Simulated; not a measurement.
AlBO₃ (R-3c) from a database structure: a zone-centre phonon calculation by perturbation theory (PBEsol). The geometry is the PBEsol minimum.

```yaml
crystal:
  lattice:
    - [2.2376467102, 1.2919059305, 4.5794467295]
    - [-2.2376467102, 1.2919059305, 4.5794467295]
    - [0.0, -2.583811861, 4.5794467295]
  atoms:
    - { symbol: Al, position: [0.5, 0.5, 0.5] }
    - { symbol: Al, position: [0.0, 0.0, 0.0] }
    - { symbol: B, position: [0.75, 0.75, 0.75] }
    - { symbol: B, position: [0.25, 0.25, 0.25] }
    - { symbol: O, position: [0.75, 0.4412486881, 0.0587513119] }
    - { symbol: O, position: [0.4412486881, 0.0587513119, 0.75] }
    - { symbol: O, position: [0.9412486881, 0.25, 0.5587513119] }
    - { symbol: O, position: [0.25, 0.5587513119, 0.9412486881] }
    - { symbol: O, position: [0.5587513119, 0.9412486881, 0.25] }
    - { symbol: O, position: [0.0587513119, 0.75, 0.4412486881] }
kpoints:
  mp_grid: { grid: [6, 6, 6] }
hamiltonian:
  xc: pbesol
scf:
  occupations: { method: fixed }
phonons:
  method: dfpt
  dielectric: true
  qpoints: [[0, 0, 0]]
  rigid_motions: translations
```

In the abridged output below, numbers in square brackets stand for lines, or ends of lines, that were taken out.
```
Functional definition: PBEsol
Crystal: 10 atoms, lattice volume = 79.430 Å³
Basis set: ecut = 420 eV, 1563 PW (Γ)
Bands: 34, of which v1, the nominal top of the filled ones, is band 24 counted from 1 (23 counted from 0)
Symmetry: 12 space group operations
k-points: 112 of 216 (irreducible under 1 space group operation, time reversal used)
preconditioner: auto → Resta (q_TF=auto, 2.509 Å⁻¹)  ε∞=3.7  [insulator: Δε(μ)=5.684 eV  ℏωp=28.9 eV]
SCF converged after 8 iterations
Free energy (F): -4731.995685 eV
Fermi energy:    7.189954 eV
--- Band table (eV; the first three rows and the last of 112) ---
  k-point 0: bands = […, 4.9964, 6.0782, 6.0782, 6.3457, 7.1900, 7.1900, 13.2376, 13.5348, 15.6783, 17.9951, …]
  k-point 1: bands = […, 5.2271, 5.7052, 5.9850, 6.4510, 6.8029, 7.1257, 13.3313, 14.1118, 15.2739, 17.8661, …]
  k-point 2: bands = […, 5.1021, 5.5609, 5.7636, 6.1905, 6.7237, 7.0008, 13.6277, 14.5451, 15.2899, 17.3851, …]
  k-point 111: bands = […, 4.8215, 4.8215, 6.5266, 6.5266, 6.5266, 6.5266, 13.5650, 13.5650, 16.2597, 16.2597, …]
--- Phonons (Γ-DFPT): 6 representative perturbations + reference, on 112 of 216 k-points ---
[1]
  ε∞ (high-frequency dielectric tensor):
        3.353529     0.000000     0.000000
        0.000000     3.353529     0.000000
        0.000000     0.000000     3.064349
  ε⁰ (static dielectric tensor: ions relaxed, cell fixed):
[2]
  ε⁰ − ε∞ (ionic part):
[3]
  Born effective charges Z* (e; rows j = field, columns β = displacement):
    site 0:
[4]
    site 1:
[5]
    site 2:
[6]
    site 3:
[7]
    site 4:
[8]
    site 5:
[9]
    site 6:
[10]
    site 7:
[11]
    site 8:
[12]
    site 9:
[13]
  optical modes at Γ without the LO–TO term, one row a degenerate level:
      ω (cm⁻¹)  modes    IR ((D/Å)²/amu)
[14]
  optical modes at Γ + LO–TO along q̂ = [1.0000, 0.0000, 0.0000]:
      ω (cm⁻¹)  modes    IR ((D/Å)²/amu)
[15]
  optical modes at Γ + LO–TO along q̂ = [0.0000, 1.0000, 0.0000]: as above
  optical modes at Γ + LO–TO along q̂ = [0.0000, 0.0000, 1.0000]:
      ω (cm⁻¹)  modes    IR ((D/Å)²/amu)
[16]
```

Problem. Give the withheld lines. They hold the static tensor, the frequencies, the Born charges.

Solution.
```
[1]
  Γ frequencies (cm⁻¹): 0.00 0.00 0.00 311.99 311.99 320.11 320.11 352.34 395.33 395.33 429.12 434.31 434.31 466.90 466.90 487.41 493.14 520.24 661.97 665.91 665.91 699.58 699.58 722.05 914.28 939.20 1243.44 1243.44 1249.73 1249.73
[2]
        8.635044     0.000000     0.000000
        0.000000     8.635044     0.000000
        0.000000     0.000000     8.508747
[3]
        5.281515     0.000000     0.000000
        0.000000     5.281515     0.000000
        0.000000     0.000000     5.444398
[4]
         3.22044   -0.23670    0.00000
         0.23670    3.22044    0.00000
         0.00000    0.00000    3.09745
[5]
         3.22044    0.23670    0.00000
        -0.23670    3.22044    0.00000
         0.00000    0.00000    3.09745
[6]
         2.74600    0.00000    0.00000
         0.00000    2.74600    0.00000
         0.00000    0.00000    1.30517
[7]
         2.74600    0.00000    0.00000
         0.00000    2.74600    0.00000
         0.00000    0.00000    1.30517
[8]
        -1.79900    0.32877    0.25441
         0.32877   -2.17863    0.14688
         0.20365    0.11758   -1.46754
[9]
        -2.36844    0.00000    0.00000
         0.00000   -1.60918   -0.29377
         0.00000   -0.23515   -1.46754
[10]
        -1.79900   -0.32877   -0.25441
        -0.32877   -2.17863    0.14688
        -0.20365    0.11758   -1.46754
[11]
        -1.79900    0.32877    0.25441
         0.32877   -2.17863    0.14688
         0.20365    0.11758   -1.46754
[12]
        -2.36844    0.00000    0.00000
         0.00000   -1.60918   -0.29377
         0.00000   -0.23515   -1.46754
[13]
        -1.79900   -0.32877   -0.25441
        -0.32877   -2.17863    0.14688
        -0.20365    0.11758   -1.46754
[14]
        311.99      2             0.0000
        320.11      2             5.4651
        352.34      1            17.6097
        395.33      2             0.0918
        429.12      1             0.0000
        434.31      2             0.0000
        466.90      2            56.2215
        487.41      1             1.7851
        493.14      1             0.0000
        520.24      1             0.0000
        661.97      1            23.3957
        665.91      2             0.0000
        699.58      2             7.4842
        722.05      1             0.0000
        914.28      1             0.0000
        939.20      1             0.0000
       1243.44      2           102.4581
       1249.73      2             0.0000
[15]
        311.99      2             0.0000
        320.11      1             2.7326
        329.91      1             0.2236
        352.34      1            17.6097
        395.33      1             0.0459
        395.43      1             0.0021
        429.12      1             0.0000
        434.31      2             0.0000
        466.90      1            28.1108
        487.41      1             1.7851
        493.14      1             0.0000
        520.24      1             0.0000
        605.96      1             9.8081
        661.97      1            23.3957
        665.91      2             0.0000
        699.58      1             3.7421
        722.05      1             0.0000
        731.97      1             7.4841
        914.28      1             0.0000
        939.20      1             0.0000
       1243.44      1            51.2290
       1249.73      2             0.0000
       1425.35      1            68.3424
[16]
        311.99      2             0.0000
        320.11      2             5.4651
        395.33      2             0.0918
        429.12      1             0.0000
        434.31      2             0.0000
        440.72      1             2.6431
        466.90      2            56.2215
        493.14      1             0.0000
        504.36      1             1.6184
        520.24      1             0.0000
        665.91      2             0.0000
        699.58      2             7.4842
        722.05      1             0.0000
        852.20      1            38.5290
        914.28      1             0.0000
        939.20      1             0.0000
       1243.44      2           102.4581
       1249.73      2             0.0000
```

Command: `dft run input.yaml --threads 4 --pin off --max-ram 6451MiB --backend cpu --events-out ev --progress --plain --runs-dir out`. Wall time 2.7 min on 4 threads of Intel(R) Xeon(R) Processor @ 2.50GHz (Skylake/Cascade Lake), on a shared host, load about 0.9 per core; peak host memory 1.4 GiB.

Spin-unpolarised throughout; all numbers are computed.
